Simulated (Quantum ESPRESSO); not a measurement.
# Ba2IrO4 under changes of volume

One of the cells (15.611 Å³/atom); the others are scaled copies at fixed shape and fractional positions:

```
Ir Ba O
1.0
    -2.01654    2.01654    6.71838
     2.01654   -2.01654    6.71838
     2.01654    2.01654   -6.71838
Ir Ba O
1 2 4
Direct
  0.00000 0.00000 0.00000
  0.64509 0.64509 0.00000
  0.35491 0.35491 0.00000
  0.00000 0.50000 0.50000
  0.84579 0.84579 0.00000
  0.15421 0.15421 0.00000
  0.50000 0.00000 0.50000
```

The cell is a database's computed one.

```yaml
Program: Quantum ESPRESSO 7.5
Functional: PBEsol
Potentials_or_basis: GBRV 1.5 PBEsol
Cutoff: 612 eV
Density_cutoff: 4898 eV
k_mesh: 9 × 9 × 9
Occupations: fermi-dirac, width 0.05 eV
Spin: no spin polarisation
```

```csv
volume (Å³/atom),energy over the lowest point (meV/atom),pressure (GPa),largest force (eV/Å)
14.675,6.03,4.8,0.302
14.987,0.00,1.4,0.139
15.299,?,?,?
15.611,5.77,-4.2,0.150
15.924,16.13,-6.5,0.277
16.236,30.73,-8.6,0.392
16.548,49.12,-10.4,0.497
```

Q: What does the run at 15.299 Å³/atom give?

A: Energy over the lowest point 0.17 meV/atom; pressure -1.6 GPa; largest force 0.026 eV/Å.

Worked out: A Birch-Murnaghan fit of order 3 (a polynomial in V^(-2/3)) to the other rows has its minimum at 15.13 Å³/atom with B0 = V·E''(V) = 144 GPa and B' = 5.0 at fixed shape and positions, which overstates the stiffness. It gives 0.17 meV/atom at 15.299 Å³/atom, against the run's 0.17, and -dE/dV = -1.5 GPa, against -1.6.

Energies are extrapolated to zero smearing.

Caveats: an odd number of electrons without spin polarisation forces a metal; a magnetic or distorted state may lie lower.

Timing: 7 timed runs behind this (PBEsol single point; inputs of 7 atoms) took 3.7 to 4.5 min of wall time each (median 4.2 min), on 2 MPI ranks of Arm Neoverse V2. Launch command: `OMP_NUM_THREADS=1 mpirun -n 2 pw.x -nk 2 -in pw.in > pw.out`. The hosts were shared with other jobs, which can slow a run.
